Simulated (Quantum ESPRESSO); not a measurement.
# YbNi2 (Fd-3m) in Quantum ESPRESSO: reference runs

Reference runs on YbNi2: the cell as given.

All numbers are computed with Quantum ESPRESSO 7.5; they aren't measurements. Logs are shortened: lines on timing, memory, paths and dates and some standing lists are left out, and cuts for length are marked.

## Step 1: The crystal as given

The structure is cubic, space group Fd-3m (No. 227). Conventional cell: a = 7.099 Å, b = 7.099 Å, c = 7.099 Å, α = 90.00°, β = 90.00°, γ = 90.00°. Yb (site symmetry -43m) is surrounded by 12 Ni at 2.94 Å and 4 Yb at 3.07 Å. Ni (site symmetry -3m) has 6 Ni at 2.51 Å as nearest neighbours.

## Step 2: Single point, PBE, collinear spin, ferromagnetic start

pw.in reads:

```
&CONTROL
  calculation = 'scf'
  prefix = 'pwscf'
  outdir = './tmp'
  pseudo_dir = './pseudo'
  tprnfor = .true.
  tstress = .true.
  disk_io = 'low'
/
&SYSTEM
  ibrav = 0
  nat = 6
  ntyp = 2
  ecutwfc = 55
  ecutrho = 440
  nbnd = 79
  occupations = 'smearing'
  smearing = 'fd'
  degauss = 0.00367493
  nspin = 2
  starting_magnetization(1) = 0.0417
  starting_magnetization(2) = 0.0556
/
&ELECTRONS
  conv_thr = 1.2d-09
  electron_maxstep = 120
  mixing_beta = 0.3
/
ATOMIC_SPECIES
Yb   173.0540 Yb.paw.z_24.atompaw.wentzcovitch.v1.2.upf
Ni    58.6934 ni_pbe_v1.4.uspp.F.UPF
CELL_PARAMETERS angstrom
   0.0000000000    3.5495000000    3.5495000000
   3.5495000000    0.0000000000    3.5495000000
   3.5495000000    3.5495000000    0.0000000000
ATOMIC_POSITIONS crystal
Yb     0.7500000000    0.7500000000    0.7500000000
Yb     0.5000000000    0.5000000000    0.5000000000
Ni     0.1250000000    0.6250000000    0.1250000000
Ni     0.1250000000    0.1250000000    0.6250000000
Ni     0.6250000000    0.1250000000    0.1250000000
Ni     0.1250000000    0.1250000000    0.1250000000
K_POINTS automatic
7 7 7 0 0 0
```

pp_density.in reads:

```
&INPUTPP
  prefix = 'pwscf'
  outdir = './tmp'
  filplot = 'density.dat'
  plot_num = 0
/
&PLOT
  nfile = 1
  filepp(1) = 'density.dat'
  iflag = 3
  output_format = 6
  fileout = 'density.cube'
/
```

pp_potential.in reads:

```
&INPUTPP
  prefix = 'pwscf'
  outdir = './tmp'
  filplot = 'potential.dat'
  plot_num = 11
/
&PLOT
  nfile = 1
  filepp(1) = 'potential.dat'
  iflag = 3
  output_format = 6
  fileout = 'potential.cube'
/
```

pp_spin.in reads:

```
&INPUTPP
  prefix = 'pwscf'
  outdir = './tmp'
  filplot = 'spin.dat'
  plot_num = 6
/
&PLOT
  nfile = 1
  filepp(1) = 'spin.dat'
  iflag = 3
  output_format = 6
  fileout = 'spin.cube'
/
```

Potentials or basis: SSSP 1.3 efficiency PBE.

Launch:

```sh
$ OMP_NUM_THREADS=1 mpirun -n 2 pw.x -nk 2 -in pw.in > pw.out
$ OMP_NUM_THREADS=1 mpirun -n 1 pp.x -in pp_density.in > pp_density.out
$ OMP_NUM_THREADS=1 mpirun -n 1 pp.x -in pp_potential.in > pp_potential.out
$ OMP_NUM_THREADS=1 mpirun -n 1 pp.x -in pp_spin.in > pp_spin.out
```

pw.out:

```text
This program is part of the open-source Quantum ESPRESSO suite
     for quantum simulation of materials; please cite
         "P. Giannozzi et al., J. Phys.:Condens. Matter 21 395502 (2009);
         "P. Giannozzi et al., J. Phys.:Condens. Matter 29 465901 (2017);
         "P. Giannozzi et al., J. Chem. Phys. 152 154105 (2020);
     in publications or presentations arising from this work. More details at

     file Yb.paw.z_24.atompaw.wentzcovitch.v1.2.upf: wavefunction(s)  6S 0P 5D 0D 4F 0F renormalized
     Message from routine setup:
     using ibrav=0 with symmetry is DISCOURAGED, use correct ibrav instead

     K-points division:     npool     =       2
     Subspace diagonalization in iterative solution of the eigenvalue problem:
     a serial algorithm will be used

     G-vector sticks info
     --------------------
     sticks:   dense  smooth     PW     G-vecs:    dense   smooth      PW
     Sum        2725    1369    397                94137    33223    5161

     Using Slab Decomposition

     bravais-lattice index     =            0
     lattice parameter (alat)  =       9.4860  a.u.
     unit-cell volume          =     603.5707 (a.u.)^3
     number of atoms/cell      =            6
     number of atomic types    =            2
     number of electrons       =       120.00
     number of Kohn-Sham states=           79
     kinetic-energy cutoff     =      55.0000  Ry
     charge density cutoff     =     440.0000  Ry
     scf convergence threshold =      1.2E-09
     mixing beta               =       0.3000
     number of iterations used =            8  plain     mixing
     Exchange-correlation=  SLA  PW   PBX  PBC
                           (   1   4   3   4   0   0   0)

     celldm(1)=   9.485955  celldm(2)=   0.000000  celldm(3)=   0.000000
     celldm(4)=   0.000000  celldm(5)=   0.000000  celldm(6)=   0.000000

     crystal axes: (cart. coord. in units of alat)
               a(1) = (   0.000000   0.707107   0.707107 )
               a(2) = (   0.707107   0.000000   0.707107 )
               a(3) = (   0.707107   0.707107   0.000000 )

     reciprocal axes: (cart. coord. in units 2 pi/alat)
               b(1) = ( -0.707107  0.707107  0.707107 )
               b(2) = (  0.707107 -0.707107  0.707107 )
               b(3) = (  0.707107  0.707107 -0.707107 )

     PseudoPot. # 1 for Yb read from file:
     Yb.paw.z_24.atompaw.wentzcovitch.v1.2.upf
     Pseudo is Projector augmented-wave + core cor, Zval = 24.0
     Generated using ATOMPAW code
     Shape of augmentation charge: BESSEL
     Using radial grid of 1117 points,  8 beta functions with:
[... 660 lines left out ...]
     atom   1 (R=0.242)  charge= 22.0220  magn= -0.1161
     atom   2 (R=0.242)  charge= 22.0220  magn= -0.1161
     atom   3 (R=0.206)  charge= 16.7394  magn= -0.0747
     atom   4 (R=0.206)  charge= 16.7394  magn= -0.0747
     atom   5 (R=0.206)  charge= 16.7394  magn= -0.0747
     atom   6 (R=0.206)  charge= 16.7394  magn= -0.0747

     End of self-consistent calculation

 ------ SPIN UP ------------

          k = 0.0000 0.0000 0.0000 (  4111 PWs)   bands (ev):

   -85.0753 -85.0552 -85.0552 -85.0552 -45.6117 -45.5070 -45.5070 -45.5070
   -45.4647 -45.4647 -45.4170 -45.4170 -45.4170 -45.4072 -45.4072 -45.4072
   -33.6579 -33.5365  -6.1230  -6.1230  -6.1230  -5.6413  -5.6413  -5.6413
    10.2586  14.1525  14.5088  14.5088  14.5088  15.4784  15.4784  15.5044
    15.5044  15.5044  16.8670  16.8670  16.8670  16.9199  16.9199  16.9199
    17.0169  17.0169  17.3744  17.3957  17.3957  17.3957  17.4267  17.4878
    17.4878  17.4878  17.5631  17.5631  17.5631  17.6061  17.6061  17.6306
    17.6306  17.6306  17.9460  17.9460  17.9460  18.2894  18.2894  18.2894
    18.7699  20.4021  20.4021  20.4021  24.8127  25.4544  25.4544  26.0996
    26.0996  26.0996  28.6025  28.6025  28.6025  29.0799  29.0799
[... 237 lines left out ...]
   -85.0666 -85.0639 -85.0552 -85.0552 -45.5533 -45.5340 -45.4818 -45.4813
   -45.4590 -45.4530 -45.4462 -45.4390 -45.4261 -45.4254 -45.4226 -45.4141
   -33.6055 -33.5888  -6.2581  -6.2312  -5.9444  -5.8367  -5.5319  -5.5116
    13.1003  13.5457  14.3468  14.6983  15.1347  15.2715  15.4720  15.5096
    15.5367  15.6227  15.7973  15.9329  15.9662  16.0864  16.2825  16.3015
    16.5630  16.6557  16.7014  16.7898  17.1351  17.2443  17.4215  17.4249
    17.4560  17.4624  17.4770  17.4941  17.5147  17.5460  17.5688  17.5905
    17.5955  17.5955  17.6137  17.6158  17.7750  18.2497  19.7520  20.2500
    20.5407  20.5650  21.6705  21.7133  22.9587  23.4333  23.9257  24.2944
    26.8829  26.9138  27.4711  28.3045  29.2673  29.6488  29.9666

 ------ SPIN DOWN ----------

          k = 0.0000 0.0000 0.0000 (  4111 PWs)   bands (ev):

   -85.1764 -85.1565 -85.1565 -85.1565 -45.7241 -45.6107 -45.6107 -45.6107
   -45.5548 -45.5548 -45.5166 -45.5166 -45.5166 -45.4976 -45.4976 -45.4976
   -33.7061 -33.5853  -6.1514  -6.1514  -6.1514  -5.6717  -5.6717  -5.6717
    10.2666  14.1023  14.4504  14.4504  14.4504  15.3974  15.3974  15.4531
    15.4531  15.4531  16.7904  16.7904  16.7904  16.8497  16.8497  16.8497
    16.9427  16.9427  17.2735  17.3068  17.3068  17.3068  17.3369  17.3902
    17.3902  17.3902  17.4621  17.4621  17.4621  17.5395  17.5395  17.5395
    17.6202  17.6202  17.8392  17.8392  17.8392  18.2928  18.2928  18.2928
    18.7544  20.3718  20.3718  20.3718  24.7932  25.4474  25.4474  26.0815
    26.0815  26.0815  28.5950  28.5950  28.5950  29.0709  29.0709
[... 237 lines left out ...]
   -85.1679 -85.1651 -85.1565 -85.1565 -45.6653 -45.6458 -45.5897 -45.5880
   -45.5498 -45.5456 -45.5389 -45.5304 -45.5188 -45.5182 -45.5131 -45.5056
   -33.6540 -33.6373  -6.2857  -6.2590  -5.9734  -5.8662  -5.5629  -5.5428
    13.0958  13.5416  14.3397  14.6710  15.0906  15.2110  15.4129  15.4490
    15.4619  15.5541  15.7424  15.8764  15.8956  16.0291  16.2214  16.2317
    16.4988  16.5867  16.6226  16.7179  17.0484  17.1545  17.3243  17.3324
    17.3562  17.3632  17.3779  17.4021  17.4199  17.4505  17.4774  17.4912
    17.4961  17.5006  17.5122  17.5176  17.7004  18.1975  19.7164  20.2279
    20.5314  20.5609  21.6580  21.6966  22.9463  23.4249  23.9130  24.2872
    26.8728  26.9036  27.4615  28.2955  29.2565  29.6373  29.9616

     the Fermi energy is    17.7812 ev

!    total energy              =   -3395.48211240 Ry
     estimated scf accuracy    <          3.2E-10 Ry
     smearing contrib. (-TS)   =      -0.00820540 Ry
     internal energy E=F+TS    =   -3395.47390700 Ry

     The total energy is F=E-TS. E is the sum of the following terms:
     one-electron contribution =   -1430.67294818 Ry
     hartree contribution      =     731.78150083 Ry
     xc contribution           =    -219.08150587 Ry
     ewald contribution        =   -1503.98058611 Ry
     one-center paw contrib.   =    -973.52036767 Ry

     total magnetization       =    -0.49 Bohr mag/cell
     absolute magnetization    =     0.60 Bohr mag/cell

     convergence has been achieved in  58 iterations

     Forces acting on atoms (cartesian axes, Ry/au):

     atom    1 type  1   force =    -0.00000000   -0.00000000    0.00000000
     atom    2 type  1   force =    -0.00000000    0.00000000   -0.00000000
     atom    3 type  2   force =     0.00000000    0.00000000    0.00000000
     atom    4 type  2   force =    -0.00000000   -0.00000000    0.00000000
     atom    5 type  2   force =     0.00000000    0.00000000   -0.00000000
     atom    6 type  2   force =     0.00000000   -0.00000000   -0.00000000

     Total force =     0.000000     Total SCF correction =     0.000000

     Computing stress (Cartesian axis) and pressure

          total   stress  (Ry/bohr**3)                   (kbar)     P=       14.89
   0.00010124   0.00000000   0.00000000           14.89        0.00        0.00
   0.00000000   0.00010124  -0.00000000            0.00       14.89       -0.00
  -0.00000000  -0.00000000   0.00010124           -0.00       -0.00       14.89

=------------------------------------------------------------------------------=
   JOB DONE.
=------------------------------------------------------------------------------=
```

pp_density.out:

```text
This program is part of the open-source Quantum ESPRESSO suite
     for quantum simulation of materials; please cite
         "P. Giannozzi et al., J. Phys.:Condens. Matter 21 395502 (2009);
         "P. Giannozzi et al., J. Phys.:Condens. Matter 29 465901 (2017);
         "P. Giannozzi et al., J. Chem. Phys. 152 154105 (2020);
     in publications or presentations arising from this work. More details at

     file Yb.paw.z_24.atompaw.wentzcovitch.v1.2.upf: wavefunction(s)  6S 0P 5D 0D 4F 0F renormalized

     IMPORTANT: XC functional enforced from input :
     Exchange-correlation= PBE
                           (   1   4   3   4   0   0   0)
     Any further DFT definition will be discarded
     Please, verify this is what you really want

     G-vector sticks info
     --------------------
     sticks:   dense  smooth     PW     G-vecs:    dense   smooth      PW
     Sum        2725    1369    397                94137    33223    5161

     Using Slab Decomposition

     Check: negative core charge=   -0.000009

     Calling punch_plot, plot_num =   0
     Writing data to file  density.dat
     Reading data from file  density.dat

     Writing data to be plotted to file density.cube
     Plot Type: 3D                     Output format: Gaussian cube

=------------------------------------------------------------------------------=
   JOB DONE.
=------------------------------------------------------------------------------=
```

pp_potential.out:

```text
This program is part of the open-source Quantum ESPRESSO suite
     for quantum simulation of materials; please cite
         "P. Giannozzi et al., J. Phys.:Condens. Matter 21 395502 (2009);
         "P. Giannozzi et al., J. Phys.:Condens. Matter 29 465901 (2017);
         "P. Giannozzi et al., J. Chem. Phys. 152 154105 (2020);
     in publications or presentations arising from this work. More details at

     file Yb.paw.z_24.atompaw.wentzcovitch.v1.2.upf: wavefunction(s)  6S 0P 5D 0D 4F 0F renormalized

     IMPORTANT: XC functional enforced from input :
     Exchange-correlation= PBE
                           (   1   4   3   4   0   0   0)
     Any further DFT definition will be discarded
     Please, verify this is what you really want

     G-vector sticks info
     --------------------
     sticks:   dense  smooth     PW     G-vecs:    dense   smooth      PW
     Sum        2725    1369    397                94137    33223    5161

     Using Slab Decomposition

     Check: negative core charge=   -0.000009

     Calling punch_plot, plot_num =  11
     Writing data to file  potential.dat
     Reading data from file  potential.dat

     Writing data to be plotted to file potential.cube
     Plot Type: 3D                     Output format: Gaussian cube

=------------------------------------------------------------------------------=
   JOB DONE.
=------------------------------------------------------------------------------=
```

Run time: 22 min. Hardware: 2 MPI ranks of Arm Neoverse V1, shared host; peak memory 1.3 GiB.

Results:

- Free energy: -46197.8876 eV
- Pressure: 1.5 GPa
- Band gap on the k mesh: none (metal or under the smearing width)
- Net moment: -0.49 μB per cell
- Absolute moment: 0.60 μB per cell
- Site moments: Yb -0.12; Ni -0.07 μB
- Valence electrons inside the program's atomic spheres: Yb 22.02; Ni 16.74

Levels at points of the mesh, in eV from the Fermi level:
Spin up:
| k point | band 56 | band 57 | band 58 | band 59 | band 60 | band 61 | band 62 | band 63 | band 64 | band 65 |
| --- | --- | --- | --- | --- | --- | --- | --- | --- | --- | --- |
| (0.00, 0.00, 0.00) | -0.15 | -0.15 | -0.15 | 0.16 | 0.16 | 0.16 | 0.51 | 0.51 | 0.51 | 0.99 |
Spin down:
```tsv
k point	band 57	band 58	band 59	band 60	band 61	band 62	band 63	band 64
(0.00, 0.00, 0.00)	-0.16	-0.16	0.06	0.06	0.06	0.51	0.51	0.51
```

Caveat: spin-orbit coupling is left out, which moves the levels of the heavy elements; without U or exact exchange the f levels are misplaced, which can close gaps and shift moments and volumes. The state reached can hang on the start; a lower one may exist.
